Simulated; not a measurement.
Here is a calculation.

input.yaml

```yaml
crystal:
  lattice:
    - [4.003, 0.0, 0.0]
    - [0.0, 4.003, 0.0]
    - [0.0, 0.0, 4.003]
  atoms:
    - { symbol: Cd, position: [0.0, 0.0, 0.0] }
    - { symbol: Sr, position: [0.5, 0.5, 0.5] }
hamiltonian:
  xc: pbe
  pseudopotentials: { kind: paw }
kpoints:
  mp_grid: { grid: [7, 7, 7] }
scf:
  occupations: { method: fermi_dirac, width: 0.05 }
output:
  forces: true
  stress: true
  eigenvalues: true
```

Potentials or basis: built-in PAW.

Run with:

```bash
$ dft run input.yaml --threads 2 --pin off --max-ram 5120MiB --backend cpu --events-out ev --progress --plain --runs-dir out
```

Estimate the pressure.

1.6 GPa.

Estimate the band gap on the k mesh.

none (metal or under the smearing width).

The PBE single point behind this (2 atoms in its input) needed 0.87 s on 2 threads of Arm Neoverse V1, with a peak memory of 0.3 GiB. The host was shared with other jobs. The program was a development build.
